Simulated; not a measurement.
The system is CrSBr.

```
CELL_PARAMETERS angstrom
3.54046 0.00000 0.00000
0.00000 4.75547 0.00000
0.00000 0.00000 8.39404
ATOMIC_POSITIONS crystal
Br 0.50000 0.50000 0.33404
Br 0.00000 0.00000 0.66596
Cr 0.00000 0.50000 0.12126
Cr 0.50000 0.00000 0.87874
S 0.00000 0.00000 0.07050
S 0.50000 0.50000 0.92950
```

The cell is a database's computed one.

Base run:

| Item | Value |
| --- | --- |
| Program | unnamed code |
| Functional | PBEsol |
| Potentials or basis | built-in PAW |
| Cutoff | 420 eV (not typed: the program's choice for these potentials) |
| k mesh | 8 × 6 × 3 |
| Occupations | fermi-dirac, width 0.05 eV |
| Spin | collinear spin, ferromagnetic start |
| Starting moments | [0.0, 0.0, 3.0, 3.0, 0.0, 0.0] μB |
| Hubbard terms | Cr d U = 5 eV |

Its results: band gap on the k mesh 0.35 eV, indirect (least direct gap 0.46 eV); pressure 1.2 GPa; net moment 6.00 μB per cell; site moments Br -0.11; Cr +3.06; S -0.29 μB; largest force 0.207 eV/Å.

**Question.** The run is repeated on the same cell with these changes: hubbard terms from Cr d U = 5 eV to Cr d U = 2 eV. What comes out?

**Answer.** Band gap on the k mesh 0.58 eV, direct; pressure -1.4 GPa; net moment 6.00 μB per cell; site moments Br -0.04; Cr +2.84; S -0.17 μB; largest force 0.163 eV/Å.

Caveats: the magnetic or orbital state may not be the lowest; odd divisions of the mesh miss points on the zone boundary, where band edges often lie, so the gap on the mesh can be too wide; only a ferromagnetic start was run, and an antiferromagnetic order may lie lower in energy; the PAW data sets come from PBE, with cores solved anew for the run's functional, which leaves a small shift of forces and pressure; the density of states is complete only up to the lowest level of the last band computed.

A k mesh can miss the band edges.

Of two timed runs behind this (inputs of 6 atoms), the shorter took 53 s of wall time and the longer 54 s, on 2 threads of Arm Neoverse V2. Launch command: `dft run input.yaml --threads 2 --pin off --max-ram 5632MiB --backend cpu --events-out ev --progress --plain --runs-dir out`. The hosts were shared, so the times are rough. The program was a development build.
